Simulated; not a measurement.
Level of theory: DFT, r²SCAN, scalar-relativistic, no spin polarisation; plane waves to 500 eV with PAW datasets, Γ-centred 6×6×4 mesh, 0.05 eV Gaussian smearing; PAW files: the program's generated set soft_2.

The calculation on LaXO4, where X is one element, gave:

```json
{
  "Space group": "Cmc2_1 (No. 36)",
  "Conventional cell": "a = 3.952 Å, b = 14.712 Å, c = 5.649 Å, α = 90.00°, β = 90.00°, γ = 90.00°",
  "Volume": "13.69 Å³/atom",
  "Band gap": "3.89 eV",
  "Smallest direct gap": "3.97 eV",
  "f electrons (orthogonalised atomic orbitals)": "La 0.27",
  "Formation energy from the elements (0 K, uncorrected)": "-3.52 eV/atom",
  "Bulk modulus (Birch–Murnaghan)": "126 GPa"
}
```

Sites: La on 4a, X on 4a, O on 4a, O on 4a, O on 4a, O on 4a.

Question: Which element is X?
A. Lu
B. Ta
C. Hf
D. Re

Answer: B. X is Ta, so the compound is LaTaO4.

The chain of runs began from a cell as deposited in COD, expanded in volume.

Kohn–Sham gaps of semilocal functionals lie under measured ones, often by a third or more. These numbers lack spin–orbit coupling.

Wall times with 12 atoms in the input, where recorded: r2SCAN single point, 2.2 min; r2SCAN fixed-volume relaxation (5 runs), 2.6 to 3.9 min each. They ran on 4 threads of Arm Neoverse V2. Each time covers all that its run computed. The hosts were shared, and the program was a development build.
